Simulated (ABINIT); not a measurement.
# Li (Im-3m) in ABINIT: further runs

One crystal, Li, is run at these levels: BLYP, PBE+D3(BJ); tasks: band structure, equation of state.

All numbers are computed with ABINIT 10.8.3 (patched build); they aren't measurements. Logs are shortened: lines on timing, memory, paths and dates and some standing lists are left out, and cuts for length are marked. The log counts tension as positive stress, the text compression.

## Step 1: The crystal as given

Symmetry: Im-3m, No. 229, cubic system. Conventional cell: a = 3.509 Å, b = 3.509 Å, c = 3.509 Å, α = 90.00°, β = 90.00°, γ = 90.00°. Li (site symmetry m-3m) is surrounded by 8 Li at 3.04 Å.

## Step 2: Band structure, BLYP

run.abi reads:

```
ndtset 2

pp_dirpath "./"
pseudos "Li.GGA_PBE-JTH.xml"

acell 3*1.0
rprim
    -3.3158079446     3.3158079446     3.3158079446
     3.3158079446    -3.3158079446     3.3158079446
     3.3158079446     3.3158079446    -3.3158079446
ntypat 1
znucl 3
natom 1
typat 1
xcart
     0.0000000000     0.0000000000     0.0000000000

ecut 15.0
pawecutdg 30.0

ixc -106131

occopt 3
tsmear 0.05 eV

nstep 100

iomode 3
prtwf 0
prteig 0
prtebands 0
prtden1 1
prtvha1 1
prtvclmb1 1
prtpot1 1

kptopt1 1
ngkpt1 11 11 11
nshiftk1 1
shiftk1 0.0 0.0 0.0
nband1 6
tolvrs1 1.0e-9

iscf2 -2
getden2 1
nband2 10
nbdbuf2 2
tolwfr2 1.0e-12
kptopt2 -5
ndivsm2 8
prteig2 1
kptbounds2
     0.0000000000     0.0000000000     0.0000000000
     0.5000000000    -0.5000000000     0.5000000000
     0.0000000000     0.0000000000     0.5000000000
     0.0000000000     0.0000000000     0.0000000000
     0.2500000000     0.2500000000     0.2500000000
     0.5000000000    -0.5000000000     0.5000000000
```

Potentials or basis: JTH PAW PBE v2.0.

Started as:

```console
> abinit run.abi > log 2>&1
```

run.abo:

```text
.Version 10.8.3 of ABINIT
 DATASET    1 : space group Im -3 m (#229); Bravais cI (body-center cubic)
================================================================================
 Values of the parameters that define the memory need for DATASET  1.
     intxc =       0    ionmov =       0      iscf =      17    lmnmax =       9
     lnmax =       5     mgfft =      20  mpssoang =       2    mqgrid =    3001
     natom =       1  nloc_mem =       2    nspden =       1   nspinor =       1
    nsppol =       1      nsym =      48    n1xccc =       1    ntypat =       1
    occopt =       3   xclevel =       2
       mpw =         414          nfft =        8000          nkpt =          56
 PAW method is used; the additional fine FFT grid is defined by:
   mgfftf=        30    nfftf =     27000
================================================================================
================================================================================

 DATASET    2 : space group Im -3 m (#229); Bravais cI (body-center cubic)
================================================================================
 Values of the parameters that define the memory need for DATASET  2.
     intxc =       0    ionmov =       0      iscf =      -2    lmnmax =       9
     lnmax =       5     mgfft =      20  mpssoang =       2    mqgrid =    3001
     natom =       1  nloc_mem =       2    nspden =       1   nspinor =       1
    nsppol =       1      nsym =      48    n1xccc =       1    ntypat =       1
    occopt =       3   xclevel =       2
       mpw =         420          nfft =        8000          nkpt =          48
 PAW method is used; the additional fine FFT grid is defined by:
   mgfftf=        30    nfftf =     27000
================================================================================
================================================================================

--------------------------------------------------------------------------------
------------- Echo of variables that govern the present computation ------------
--------------------------------------------------------------------------------
 -outvars: echo values of preprocessed input variables --------
            acell      1.0000000000E+00  1.0000000000E+00  1.0000000000E+00 Bohr
              amu      6.94100000E+00
             ecut      1.50000000E+01 Hartree
           getden1          0
           getden2          1
             iscf1         17
             iscf2         -2
                       outvar_i_n : Printing only first  50 k-points.
              ixc     -106131
           jdtset        1    2
                       outvar_i_n : Printing only first  50 k-points.
           kptopt1          1
           kptopt2         -5
         kptrlatt       11    0    0      0   11    0      0    0   11
          kptrlen1     6.31746261E+01
          kptrlen2     3.00000000E+01
            natom           1
            nband1          6
            nband2         10
           nbdbuf1          0
           nbdbuf2          2
           ndtset           2
           ndivsm1          0
           ndivsm2          8
            ngfft          20      20      20
          ngfftdg          30      30      30
             nkpt1         56
             nkpt2         48
            nstep         100
             nsym          48
           ntypat           1
                       prtocc : prtvol=0, do not print more k-points.
           occopt           3
        pawecutdg      3.00000000E+01 Hartree
         pawxcdev           0
        prtebands           0
           prteig1          0
           prteig2          1
           prtpot1          1
           prtpot2          0
         prtvclmb1          1
         prtvclmb2          0
           prtvha1          1
           prtvha2          0
            prtwf           0
            rprim     -3.3158079446E+00  3.3158079446E+00  3.3158079446E+00
                       3.3158079446E+00 -3.3158079446E+00  3.3158079446E+00
                       3.3158079446E+00  3.3158079446E+00 -3.3158079446E+00
           shiftk1     0.00000000E+00  0.00000000E+00  0.00000000E+00
           shiftk2     5.00000000E-01  5.00000000E-01  5.00000000E-01
          spgroup         229
           tolvrs1     1.00000000E-09
           tolvrs2     0.00000000E+00
           tolwfr1     0.00000000E+00
           tolwfr2     1.00000000E-12
           tsmear      1.83746611E-03 Hartree
            typat      1
           useylm           1
                       outvars : Printing only first  50 k-points.
            znucl        3.00000

[... 187 lines left out ...]
 R(1)= -3.3158079  3.3158079  3.3158079  G(1)=  0.0000000  0.1507928  0.1507928
 R(2)=  3.3158079 -3.3158079  3.3158079  G(2)=  0.1507928  0.0000000  0.1507928
 R(3)=  3.3158079  3.3158079 -3.3158079  G(3)=  0.1507928  0.1507928  0.0000000
 Unit cell volume ucvol=  1.4582369E+02 bohr^3
 Angles (23,13,12)=  1.09471221E+02  1.09471221E+02  1.09471221E+02 degrees

 Coarse grid specifications (used for wave-functions):

 getcut: wavevector=  0.0000  0.0000  0.0000  ngfft=  20  20  20
         ecut(hartree)=     15.000   => boxcut(ratio)=   2.00241

 Fine grid specifications (used for densities):

 getcut: wavevector=  0.0000  0.0000  0.0000  ngfft=  30  30  30
         ecut(hartree)=     30.000   => boxcut(ratio)=   2.11858
--------------------------------------------------------------------------------

================================================================================
 Non-SCF case, kpt    1 (  0.00000  0.00000  0.00000), residuals and eigenvalues=
  2.16E-13  2.84E-13  4.88E-13  8.50E-13  6.15E-13  2.91E-13  2.40E-13  2.92E-13
  1.72E-11  4.65E-08
 -1.7316E+00 -1.2126E-01  5.0660E-01  5.0660E-01  5.0660E-01  6.9475E-01
  6.9475E-01  6.9475E-01  7.2792E-01  7.2792E-01
 Non-SCF case, kpt    2 (  0.04545 -0.04545  0.04545), residuals and eigenvalues=
  1.58E-13  4.51E-14  2.35E-13  5.57E-13  1.60E-13  1.62E-13  5.69E-13  1.23E-13
  5.23E-12  1.17E-09
 -1.7315E+00 -1.1846E-01  4.9306E-01  4.9306E-01  5.0053E-01  6.5500E-01
  6.7142E-01  6.7142E-01  6.9845E-01  7.4136E-01
 Non-SCF case, kpt    3 (  0.09091 -0.09091  0.09091), residuals and eigenvalues=
[... 215 lines left out ...]
  8.94E-14  5.05E-13  3.78E-14  2.76E-13  2.75E-13  5.31E-13  5.53E-13  7.12E-13
  3.11E-09  6.95E-08
 -1.7307E+00  1.5518E-01  1.5518E-01  2.0216E-01  3.5337E-01  3.5337E-01
  4.7160E-01  8.6885E-01  9.7300E-01  9.7300E-01
 Non-SCF case, kpt   47 (  0.47500 -0.42500  0.47500), residuals and eigenvalues=
  4.78E-13  4.87E-14  1.24E-14  9.69E-14  4.04E-13  3.79E-13  5.81E-13  7.95E-13
  1.65E-10  2.52E-09
 -1.7307E+00  1.8220E-01  1.8220E-01  1.9889E-01  3.0658E-01  3.0658E-01
  4.6958E-01  9.5756E-01  9.9512E-01  9.9512E-01
 Non-SCF case, kpt   48 (  0.50000 -0.50000  0.50000), residuals and eigenvalues=
  5.94E-13  2.91E-13  3.47E-13  3.49E-13  3.32E-13  4.54E-13  3.71E-13  6.82E-13
  4.24E-12  6.57E-11
 -1.7307E+00  1.9772E-01  1.9772E-01  1.9772E-01  2.8446E-01  2.8446E-01
  4.6876E-01  1.0059E+00  1.0059E+00  1.0059E+00

--- !ResultsGS
iteration_state: {dtset: 2, }
comment   : Summary of ground state results
lattice_vectors:
- [ -3.3158079,   3.3158079,   3.3158079, ]
- [  3.3158079,  -3.3158079,   3.3158079, ]
- [  3.3158079,   3.3158079,  -3.3158079, ]
lattice_lengths: [   5.74315,    5.74315,    5.74315, ]
lattice_angles: [109.471, 109.471, 109.471, ] # degrees, (23, 13, 12)
lattice_volume:   1.4582369E+02
convergence: {deltae:  0.000E+00, res2:  0.000E+00, residm:  9.938E-13, diffor:  0.000E+00, }
etotal    :  -7.53003813E+00
entropy   :   0.00000000E+00
fermie    :   6.41097254E-03
cartesian_stress_tensor: null
pressure_GPa: null
xred      :
- [  0.0000E+00,   0.0000E+00,   0.0000E+00, Li]
cartesian_forces: null
force_length_stats: {min: null, max: null, mean: null, }
...

 Integrated electronic density in atomic spheres:
 ------------------------------------------------
 Atom  Sphere_radius  Integrated_density
    1        1.60265          2.04906562

================================================================================

 ----iterations are completed or convergence reached----

 Mean square residual over all n,k,spin=   33.517E-14; max=  99.381E-14
 reduced coordinates (array xred) for    1 atoms
       0.000000000000      0.000000000000      0.000000000000

 cartesian coordinates (angstrom) at end:
    1      0.00000000000000     0.00000000000000     0.00000000000000
 length scales=  1.000000000000  1.000000000000  1.000000000000 bohr
              =  0.529177210544  0.529177210544  0.529177210544 angstroms
 Eigenvalues (hartree) for nkpt=  48  k points:
 kpt#   1, nband= 10, wtk=  1.00000, kpt=  0.0000  0.0000  0.0000 (reduced coord)
  -1.73155   -0.12126    0.50660    0.50660    0.50660    0.69475    0.69475    0.69475
   0.72792    0.72792
 kpt#   2, nband= 10, wtk=  1.00000, kpt=  0.0455 -0.0455  0.0455 (reduced coord)
  -1.73153   -0.11846    0.49306    0.49306    0.50053    0.65500    0.67142    0.67142
   0.69845    0.74136
 kpt#   3, nband= 10, wtk=  1.00000, kpt=  0.0909 -0.0909  0.0909 (reduced coord)
  -1.73147   -0.11007    0.45739    0.45739    0.48629    0.58466    0.66012    0.66012
   0.70956    0.77717
 kpt#   4, nband= 10, wtk=  1.00000, kpt=  0.1364 -0.1364  0.1364 (reduced coord)
  -1.73137   -0.09600    0.41172    0.41172    0.47041    0.52168    0.66773    0.66773
   0.72807    0.82675
 kpt#   5, nband= 10, wtk=  1.00000, kpt=  0.1818 -0.1818  0.1818 (reduced coord)
  -1.73125   -0.07617    0.36535    0.36535    0.45683    0.46609    0.68806    0.68806
   0.75398    0.86921
 kpt#   6, nband= 10, wtk=  1.00000, kpt=  0.2273 -0.2273  0.2273 (reduced coord)
  -1.73112   -0.05045    0.32254    0.32254    0.41791    0.44700    0.71795    0.71795
[... 113 lines left out ...]
  -1.73082    0.11063    0.11063    0.21201    0.46779    0.47665    0.47665    0.71455
   0.93178    0.93178
 kpt#  45, nband= 10, wtk=  1.00000, kpt=  0.4250 -0.2750  0.4250 (reduced coord)
  -1.73076    0.13032    0.13032    0.20686    0.41112    0.41112    0.47287    0.78304
   0.95055    0.95055
 kpt#  46, nband= 10, wtk=  1.00000, kpt=  0.4500 -0.3500  0.4500 (reduced coord)
  -1.73070    0.15518    0.15518    0.20216    0.35337    0.35337    0.47160    0.86885
   0.97300    0.97300
 kpt#  47, nband= 10, wtk=  1.00000, kpt=  0.4750 -0.4250  0.4750 (reduced coord)
  -1.73066    0.18220    0.18220    0.19889    0.30658    0.30658    0.46958    0.95756
   0.99512    0.99512
 kpt#  48, nband= 10, wtk=  1.00000, kpt=  0.5000 -0.5000  0.5000 (reduced coord)
  -1.73065    0.19772    0.19772    0.19772    0.28446    0.28446    0.46876    1.00593
   1.00593    1.00593

== END DATASET(S) ==============================================================
================================================================================

 -outvars: echo values of variables after computation  --------
            acell      1.0000000000E+00  1.0000000000E+00  1.0000000000E+00 Bohr
           etotal1    -7.5300381284E+00
            fcart1    -0.0000000000E+00 -0.0000000000E+00 -0.0000000000E+00
            rprim     -3.3158079446E+00  3.3158079446E+00  3.3158079446E+00
                       3.3158079446E+00 -3.3158079446E+00  3.3158079446E+00
                       3.3158079446E+00  3.3158079446E+00 -3.3158079446E+00
           strten1     3.1929440702E-05  3.1929440702E-05  3.1929440702E-05
                       0.0000000000E+00  0.0000000000E+00  0.0000000000E+00
 Calculation completed.
```

Wall time 6.5 s (1 thread of Arm Neoverse V1, shared host); peak memory 0.13 GiB.

What came out:

```
Free energy                                           : -204.9028 eV
Pressure                                              : -0.9 GPa
Band gap on the k mesh                                : none (metal or under the smearing width)
Valence electrons inside the program's atomic spheres : Li 2.05 (radii [0.8481] Å)
```

Levels at the corners of the path, in eV from the Fermi level:
```csv
point,band 1,band 2,band 3,band 4,band 5
Γ,-47.29,-3.47,13.61,13.61,13.61
H,-47.27,5.21,5.21,5.21,7.57
N,-47.28,0.23,3.04,9.72,11.17
Γ,-47.29,-3.47,13.61,13.61,13.61
P,-47.28,3.24,3.24,3.24,7.79
H,-47.27,5.21,5.21,5.21,7.57
```

Caveat: the PAW data sets were made with another functional, which shifts forces and pressure a little.

## Step 3: Equation of state, PBE+D3(BJ)

run.abi reads:

```
ndtset 7
getwfk -1
scalecart1 3*0.9795861087
scalecart2 3*0.9864848297
scalecart3 3*0.9932883884
scalecart4 3*1.0000000000
scalecart5 3*1.0066227096
scalecart6 3*1.0131594038
scalecart7 3*1.0196128224

pp_dirpath "./"
pseudos "Li.GGA_PBE-JTH.xml"

acell 3*1.0 Angstrom
rprim
    -1.7546500000     1.7546500000     1.7546500000
     1.7546500000    -1.7546500000     1.7546500000
     1.7546500000     1.7546500000    -1.7546500000
ntypat 1
znucl 3
natom 1
typat 1
xred
     0.0000000000     0.0000000000     0.0000000000

ecut 15.0
pawecutdg 30.0

kptopt 1
ngkpt 11 11 11
nshiftk 1
shiftk 0.0 0.0 0.0

ixc 11
vdw_xc 7

nband 6
occopt 3
tsmear 0.00183747

nstep 100
tolvrs 1.0e-9

iomode 3
prtwf 1
prtden 0
prteig 0
prtebands 0
enunit 2
```

Potentials or basis: JTH PAW PBE v2.0.

Started as:

```console
> abinit run.abi > log 2>&1
```

Wall time 24 s (1 thread of Arm Neoverse V1, shared host); peak memory 0.13 GiB.

Results (log left out):

| Property | Result |
| --- | --- |
| Equilibrium volume | 18.30 Å³/atom (rough: see the caveat) |
| Bulk modulus | 14.7 GPa (rough) |

Energy against volume, from the lowest point:
```tsv
volume (Å³/atom)	energy (meV/atom)
20.312	0.00
20.744	3.91
21.177	8.39
21.609	13.40
22.041	18.90
22.473	24.84
22.905	31.18
```

Caveat: pressures at fixed basis lie under the slope of the energies; the fit is doubtful: noisy points or a state that changes with volume; the minimum lies near or beyond the end of the volumes run.
